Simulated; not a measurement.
**BaBrF: single run**

input.yaml:

```yaml
crystal:
  lattice:
    - [4.552535, 0.0, 0.0]
    - [0.0, 4.552535, 0.0]
    - [0.0, 0.0, 7.51451]
  atoms:
    - { symbol: Ba, position: [0.25, 0.25, 0.1911] }
    - { symbol: Ba, position: [0.75, 0.75, 0.8089] }
    - { symbol: Br, position: [0.25, 0.25, 0.6497] }
    - { symbol: Br, position: [0.75, 0.75, 0.3503] }
    - { symbol: F, position: [0.75, 0.25, 0.0] }
    - { symbol: F, position: [0.25, 0.75, 0.0] }
  symmetry: { tolerance: 0.0003 }
kpoints:
  mp_grid: { grid: [4, 4, 3], shift: [0, 0, 0] }
magnetization:
  spin_polarized: false
scf:
  occupations: { method: fermi_dirac }
  algorithm: direct_min
  mixing: { preconditioner: kerker }
hamiltonian:
  pseudopotentials: { kind: paw }
  xc: r2scan
basis:
  ecutwfc: 500
output:
  forces: true
  stress: true
  eigenvalues: true
```

Run with:

```bash
dft run input.yaml --threads 1 --pin off --max-ram 2560MiB --backend cpu --events-out ev --progress --plain --runs-dir out
```

Origin of the cell: a database entry, scaled a little.

The smearing width isn't typed, so it takes its default of 0.1 eV.

Output (shortened):

```
SCF iter   1: F=—  HF=-19148.881192 eV  Δρ=6.11e-3  dr2=7.32e-2  dr2_τ=6.81e-2
SCF iter   2: F=—  HF=-19149.007287 eV  Δρ=7.48e-3  dr2=6.27e-2  dr2_τ=4.59e-3  defer=2
SCF iter   3: F=—  HF=-19148.987605 eV  Δρ=6.29e-4  dr2=1.52e-3  dr2_τ=4.70e-5  defer=1
SCF iter   4: F=—  HF=-19148.987107 eV  Δρ=1.49e-4  dr2=2.84e-5  dr2_τ=1.24e-6  defer=1
SCF iter   5: F=—  HF=-19148.987102 eV  Δρ=1.84e-5  dr2=6.42e-7  dr2_τ=4.05e-8
SCF iter   6: F=-19148.987102 eV  HF=-19148.987102 eV  Δρ=3.67e-6  dr2=2.75e-8  dr2_τ=1.46e-9
SCF 1 converged in 6 iterations: F = -19148.987102 eV  dr2 = 2.75e-8
SCF converged after 6 iterations
Stability not checked: this state was not tested for a lower state beside it, because a direct minimisation reached the state, and no test of it is asked (direct_minimisation; see scf.lower_state_search)
Free energy (F): -19148.987102 eV
Harris-Foulkes:  -19148.987102 eV  (|F-HF|=2.13e-8)
Internal energy: -19148.987102 eV  (E = F + TS)
E sigma→0 (E₀):  -19148.987102 eV
Fermi energy:    7.017194 eV
--- Per-component energies (eV) ---
  E_band       = -207.789526
  E_kinetic    = 1023.583722
  E_local      = -2576.856281  (includes V_loc(G=0)·N_el)
  E_nonlocal   = 396.192179
  E_hartree    = 949.057157
  E_xc         = -978.539701
  E_vxc        = -762.189145  (∫ρ·V_xc dr)
  E_paw        = -15448.879570  (= ΣΔE_a)
  E_vpaw       = -229.851362  (= ΣTr[D̂ρ^β])
  E_aug_tail   = 0.002062  (compensation charges beyond the density's cutoff)
  E_vtau       = 43.212140  (kinetic-family band-sum trace: ∫τ·v_τ [+ j·A + Jᵃ·Aᵃ] dr)
  E_ewald      = -2513.308331
  E_core_change = -0.238339  (= ΣΔE_core)
  E_smearing   = -0.000000  (= −TS)
  Σ components = -19148.987102   (vs F -19148.987102, Δ=0.00e0)
--- Forces (eV/Å), atoms counted from 1 ---
  atom   1  Ba     0.000000     0.000000    -0.099693
  atom   2  Ba     0.000000     0.000000     0.099693
  atom   3  Br     0.000000     0.000000     0.038312
  atom   4  Br     0.000000     0.000000    -0.038312
  atom   5  F      0.000000     0.000000    -0.000000
  atom   6  F      0.000000     0.000000     0.000000
  max |Σ_I F_I| component: 2.08e-17 eV/Å
--- Stress (GPa, compression-positive) ---
       -0.882105       0.000000       0.000000
        0.000000      -0.882105       0.000000
        0.000000       0.000000      -0.739697
  P = ⅓ Tr σ = -0.8346 GPa (-8.346 kbar)
```

It ran for 11 s of wall time on 1 CPU thread(s) of a shared host, from the program's own first density.
